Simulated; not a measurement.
## YbSi2: equation of state with r2SCAN

The system is YbSi2.

```xyz
3
Lattice="3.7710 0.0000 0.0000 -1.8855 3.2658 0.0000 0.0000 0.0000 4.0980" Properties=species:S:1:pos:R:3 pbc="T T T"
Yb    0.0000    0.0000    0.0000
Si    1.8855    1.0886    2.0490
Si    0.0000    2.1772    2.0490
```

```
Program             : unnamed code
Task                : equation of state
Functional          : r2SCAN
Potentials or basis : built-in PAW
Cutoff              : 500 eV
Density cutoff      : 2000 eV
k mesh              : 8 × 8 × 7
Occupations         : fermi-dirac, width 0.05 eV
Spin                : collinear spin, ferromagnetic start
Starting moments    : [1.0, 0.0, 0.0] μB
```

```yaml
Equilibrium_volume: "19.01 Å³/atom (rough: see the caveat)"
Bulk_modulus_at_fixed_shape_and_positions: 89 GPa (rough)
```

Energy against volume, from the lowest point:
| volume (Å³/atom) | energy (meV/atom) |
| --- | --- |
| 15.813 | 183.47 |
| 16.150 | 136.37 |
| 16.486 | 96.75 |
| 16.823 | 63.90 |
| 17.159 | 37.20 |
| 17.496 | 16.07 |
| 17.832 | 0.00 |

All runs of the series together: 2.9 min on 2 threads of Intel(R) Xeon(R) Processor @ 2.50GHz (Skylake/Cascade Lake) (shared host).

Caveat: the magnetic or orbital state may not be the lowest; the minimum lies near or beyond the end of the volumes run; the cell was scaled at fixed shape and fractional positions, which overstates the stiffness of a crystal with free parameters, most of all of layers and chains; the PAW data sets were made with another functional, which shifts forces and pressure a little; without U or exact exchange the f levels are misplaced, which can close gaps and shift moments and volumes. The state reached can hang on the start; a lower one may exist.
